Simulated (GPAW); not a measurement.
Wanted: an ASE script for a GPAW 26.7.0 run.

* Task: Fermi surface
* Functional: vdW-DF2
* Potentials or basis: GPAW PAW data sets (gpaw-data 1.2.1)
* Cutoff: 510 eV
* Basis: pw
* k mesh: 4 × 4 × 3
* Occupations: fermi-dirac, width 0.01 eV
* Spin: no spin polarisation
* Maxiter: 150
* Fermi k mesh: 6 × 6 × 6

Te2Pd (Merenskyite):

```
Te Pd
1.0
     4.03650    0.00000    0.00000
    -2.01825    3.49571    0.00000
     0.00000    0.00000    5.12620
Te Pd
2 1
Cartesian
  2.0183 1.1652 3.8446
  0.0000 2.3305 1.2815
  0.0000 0.0000 0.0000
```

One way to write it, as run:

run.py

```python
import json
import numpy as np
from ase.dft.bandgap import bandgap
from ase.io import write
from ase.spacegroup import crystal
from gpaw import GPAW, PW

# Te 2d
# Pd 1a
atoms = crystal(['Te', 'Pd'],
                basis=[[0.6666666667, 0.3333333333, 0.75],
                       [0.0, 0.0, 0.0]],
                spacegroup=164, setting=1,  # P-3m1
                cellpar=[4.0365, 4.0365, 5.1262, 90.0, 90.0, 120.0],
                primitive_cell=True)

calc = GPAW(mode=PW(510),
            xc={'name': 'vdW-DF2', 'backend': 'libvdwxc'},
            kpts={'size': (4, 4, 3), 'gamma': True},
            occupations={'name': 'fermi-dirac', 'width': 0.01},
            nbands=26,
            convergence={'density': 1e-05, 'energy': 1e-05},
            maxiter=150,
            txt='gpaw.txt')
atoms.calc = calc
energy = atoms.get_potential_energy()
forces = atoms.get_forces()
calc.write('gs.gpw')
write('result.traj', atoms)
print(f'Energy: {energy:.6f} eV')
print('Forces (eV/A):')
print(forces.round(4))
print('Fermi level:', round(calc.get_fermi_level(), 4), 'eV')
print(f'Gap: {bandgap(calc)[0]:.4f} eV, direct: {bandgap(calc, direct=True)[0]:.4f} eV')

size = (6, 6, 6)
dense = calc.fixed_density(kpts={'size': size, 'gamma': True}, update_fermi_level=True,
                           convergence={'bands': 'CBM+2.0', 'eigenstates': 1e-7}, txt='dense.txt')
ef = dense.get_fermi_level()
index = np.round(dense.get_bz_k_points() * size).astype(int) % size
recip = 2 * np.pi * atoms.cell.reciprocal()
sheets = []
for s, e_kn in enumerate(dense.eigenvalues()):
    for n in range(e_kn.shape[1] - 2):
        if e_kn[:, n].min() < ef < e_kn[:, n].max():
            e = np.empty(size)
            e[tuple(index.T)] = e_kn[dense.get_bz_to_ibz_map(), n] - ef
            de = np.array([(np.roll(e, -1, c) - np.roll(e, 1, c)) * size[c] / 2 for c in range(3)])
            v = np.linalg.norm(np.einsum('vc,cxyz->vxyz', np.linalg.inv(recip), de), axis=0)
            w = np.exp(-(e / 0.1)**2) / (0.1 * np.pi**0.5)
            sheets.append({'spin': s, 'band': n, 'filled': (e < 0).mean(), 'dos': w.mean(), 'bottom': e.min(), 'top': e.max(),
                           'velocity': (w * v).sum() / w.sum() * 1.519267e5, 'slice': e[:, :, 0].round(3).tolist()})
            print(f'spin {s} band {n}: filled share {sheets[-1]["filled"]:.3f}, from {e.min():.3f} to {e.max():.3f} eV,',
                  f'{w.mean():.3f} states/eV, mean velocity {sheets[-1]["velocity"]:.3e} m/s')
print('Fermi level on the dense mesh:', round(ef, 4), 'eV,', len(sheets), 'sheets')
json.dump({'ef': ef, 'sheets': sheets}, open('fermi.json', 'w'))
```

Potentials or basis: GPAW PAW data sets (gpaw-data 1.2.1), pw.

Launch:

```sh
$ OMP_NUM_THREADS=1 python run.py
```

Results of the run:

- Largest force: 1.398 eV/Å
- Band gap on the k mesh: none (metal or under the smearing width)

Caveat: the k mesh is coarse (spacing up to 0.45 Å⁻¹), so the values aren't converged; the PAW data sets were made with another functional, which shifts forces and pressure a little; the cell's inner coordinates are idealised or old, which leaves forces on the atoms.

Run time: 29 s on 1 thread of Arm Neoverse V2, with other jobs on the host, peak memory 0.24 GiB.
